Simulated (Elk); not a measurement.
**BP under changes of volume**

One of the cells (11.682 Å³/atom); the others are scaled copies at fixed shape and fractional positions:

```
P B
1.0
     0.00000    2.26900    2.26900
     2.26900    0.00000    2.26900
     2.26900    2.26900    0.00000
P B
1 1
Direct
  0.75000 0.75000 0.75000
  0.00000 0.00000 0.00000
```

* Program: Elk 11.2.3 (patched build)
* Functional: LDA
* Potentials or basis: APW+lo converged
* rgkmax: 10
* k mesh: 10 × 10 × 10
* Occupations: fermi-dirac, width 0.05 eV
* Spin: no spin polarisation

| volume (Å³/atom) | energy over the lowest point (meV/atom) | gap on the mesh (eV) |
| --- | --- | --- |
| 10.981 | ? | ? |
| 11.214 | 0.00 | 1.14 |
| 11.448 | 0.20 | 1.17 |
| 11.682 | 5.43 | 1.19 |
| 11.915 | 15.20 | 1.21 |
| 12.149 | 29.08 | 1.23 |
| 12.383 | 46.70 | 1.25 |

Question: What does the run at 10.981 Å³/atom give?

Answer: Energy over the lowest point 5.33 meV/atom; gap on the mesh 1.12 eV.

Worked out: A Birch-Murnaghan fit of order 3 (a polynomial in V^(-2/3)) to the other rows has its minimum at 11.32 Å³/atom with B0 = V·E''(V) = 177 GPa and B' = 4.0. It gives 5.37 meV/atom at 10.981 Å³/atom, against the run's 5.33. A straight line through the other rows of the gap, of slope 1.08 eV per unit of ln V, extrapolates to 1.12 eV, against the run's 1.12.

Energies are extrapolated to zero smearing.

Caveats: some core charge leaks from the spheres.

A mesh can miss the band edges.

Time and hardware: 7 timed runs behind this (LDA equation of state; inputs of 2 atoms) took 1.9 to 2.7 min of wall time each (median 2.2 min), on 2 threads of Intel Xeon 6975P-C (Granite Rapids). Launch command: `OMP_NUM_THREADS=2 elk`. The hosts were shared with other jobs.
